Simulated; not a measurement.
Crystal: EuSi2Pd2.

```
Eu Pd Si
1.0
    -2.11839    2.11839    4.97638
     2.11839   -2.11839    4.97638
     2.11839    2.11839   -4.97638
Eu Pd Si
1 2 2
Direct
  0.00000 0.00000 0.00000
  0.75000 0.25000 0.50000
  0.25000 0.75000 0.50000
  0.37845 0.37845 0.00000
  0.62155 0.62155 0.00000
```

The cell is a database's computed one.

- Program: an electronic-structure code
- Task: relaxation of cell and atoms
- Functional: r2SCAN
- Dispersion: D3(BJ)
- Potentials or basis: built-in PAW
- Cutoff: 500 eV (not typed: the program's choice for these potentials)
- k mesh: 9 × 9 × 9
- Occupations: fermi-dirac, width 0.05 eV
- Spin: collinear spin, ferromagnetic start
- Starting moments: [7.0, 0.0, 0.0, 0.0, 0.0] μB

At the start: volume 17.87 Å³/atom.

Question: Where does the relaxation end?

Answer: It ends after 5 steps and the volume is 17.46 Å³/atom (-2.3 %); space group I4/mmm (No. 139, to 0.05 Å); moment 6.90 μB per cell.

The path:
```
step  energy change (eV)  largest force (eV/Å)  volume (Å³)
   1              0.0000                0.0133        89.33
   2             -0.0181                0.0846        87.02
   3             -0.0186                0.0394        87.31
   4             -0.0187                0.0015        87.28
   5             -0.0173                0.0015        87.28
```

Final structure:
```xyz
5
Lattice="-2.0992 2.0992 4.9517 2.0992 -2.0992 4.9517 2.0992 2.0992 -4.9517" Properties=species:S:1:pos:R:3 pbc="T T T"
Eu    0.0000    0.0000    0.0000
Pd    0.0000    2.0992    2.4759
Pd    2.0992    0.0000    2.4759
Si    0.0000    0.0000    3.7594
Si    0.0000    0.0000    6.1440
```

Caveat: the magnetic or orbital state may not be the lowest; the plane-wave basis is chosen anew once the cell has moved, so the energies of steps on either side of that aren't comparable; without U or exact exchange the f levels are misplaced, which can close gaps and shift moments and volumes; pairwise dispersion overbinds metals, which lowers pressure and volume; the PAW data sets come from PBE, with cores solved anew for the run's functional, which leaves a small shift of forces and pressure; the dispersion damping was fitted for another functional or another form of the correction.

The r2SCAN+D3(BJ) cell relaxation behind this (5 atoms in its input) took 4 min (wall time) on 2 threads of Arm Neoverse V2, with a peak memory of 1.2 GiB. Command: `dft run input.yaml --threads 2 --pin off --max-ram 5632MiB --backend cpu --events-out ev --progress --plain --runs-dir out`. The host was shared, so the time is rough. The program was a development build.
